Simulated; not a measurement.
# TiCo3: how settings move the results

The task here is to estimate one member of a computed series from the others.

Method: DFT r2SCAN, scalar-relativistic, plane waves, PAW for the base; runs at other levels say so in their headings and inputs.

1 further run of the same task is left out (set aside as unsound or not needed).

**The starting structure**

Symmetry: Pm-3m, No. 221, cubic system. The conventional cell has a = 3.614 Å, b = 3.614 Å, c = 3.614 Å, α = 90.00°, β = 90.00°, γ = 90.00°. Ti (site symmetry m-3m) is surrounded by 12 Co at 2.56 Å. Co (site symmetry 4/mmm) is surrounded by 4 Ti at 2.56 Å and 8 Co at 2.56 Å.

Structure file:

```
Ti Co
1.0
     3.61400    0.00000    0.00000
     0.00000    3.61400    0.00000
     0.00000    0.00000    3.61400
Ti Co
1 3
Cartesian
  0.0000 0.0000 0.0000
  0.0000 1.8070 1.8070
  1.8070 0.0000 1.8070
  1.8070 1.8070 0.0000
```

The structure comes from the Crystallography Open Database; it is used as listed.

**The base run, which the others are set against**

The input, input.yaml:

```yaml
crystal:
  lattice:
    - [3.614, 0.0, 0.0]
    - [0.0, 3.614, 0.0]
    - [0.0, 0.0, 3.614]
  atoms:
    - { symbol: Ti, position: [0.0, 0.0, 0.0], spin: -0.76 }
    - { symbol: Co, position: [0.0, 0.5, 0.5], spin: 1.46 }
    - { symbol: Co, position: [0.5, 0.0, 0.5], spin: 1.46 }
    - { symbol: Co, position: [0.5, 0.5, 0.0], spin: 1.46 }
basis:
  ecutwfc: 500
kpoints:
  mp_grid: { grid: [12, 12, 12] }
hamiltonian:
  xc: r2scan
scf:
  occupations: { method: gaussian, width: 0.1 }
output:
  forces: true
  stress: true
  eigenvalues: true
  populations: true
  write_density: true
  write_potential: true
  elf: true
  volumetric_format: npy
magnetization:
  spin_polarized: true
```

Its results, from an earlier run: -4474.9207 eV/atom at zero smearing, pressure -4.27 GPa, largest force 0.000 eV/Å, no gap on the mesh, site moments Ti -0.68, Co +1.35 (×3) μB, in 20 SCF cycles and 2.9 min.

The first run:

The input, input.yaml:

```yaml
crystal:
  lattice:
    - [3.614, 0.0, 0.0]
    - [0.0, 3.614, 0.0]
    - [0.0, 0.0, 3.614]
  atoms:
    - { symbol: Ti, position: [0.0, 0.0, 0.0], spin: -0.74 }
    - { symbol: Co, position: [0.0, 0.5, 0.5], spin: 1.48 }
    - { symbol: Co, position: [0.5, 0.0, 0.5], spin: 1.48 }
    - { symbol: Co, position: [0.5, 0.5, 0.0], spin: 1.48 }
basis:
  ecutwfc: 420
kpoints:
  mp_grid: { grid: [12, 12, 12] }
hamiltonian:
  xc: lda
scf:
  occupations: { method: gaussian, width: 0.1 }
output:
  forces: true
  stress: true
  eigenvalues: true
  populations: true
magnetization:
  spin_polarized: true
```

Started as:

```
$ dft run input.yaml --threads 1 --pin off --max-ram 2560MiB --backend cpu --events-out ev --progress --plain --runs-dir out
```

Steps of the session up to this table: Functional: LDA; Functional: PBE; Functional: PBEsol.

One table of the session follows, with a row left open; its other results are not shown here.

It belongs to the step «The sweep of the functional side by side». 

```
functional  pressure (GPa)
    r2SCAN            -4.3
       LDA               ?
       PBE            -1.5
    PBEsol           -10.3
```

Q: Estimate the row for LDA from the others.

**Answer.** pressure (GPa): -17.9. In the column «pressure (GPa)» it is the lowest.

Limits of these values: The magnetic state reached may not be the lowest one. Warnings in the runs' records: stability check not made, stress scf threshold loose, stress exchange threshold loose, filled band counts differ across k points.

Timing: 6 of the runs behind this (inputs of 4 atoms) needed 62 s to 12 min of wall time each (median 2.4 min), on one thread of Intel Xeon at 2.5 GHz (Skylake/Cascade Lake). For example: LDA single point, 62 s; PBE single point, 65 s; PBEsol single point, 74 s; r2SCAN single point, 3.6 min. The times give a sense of scale, and aren't a controlled comparison. The hosts were shared, and the program was a development build.
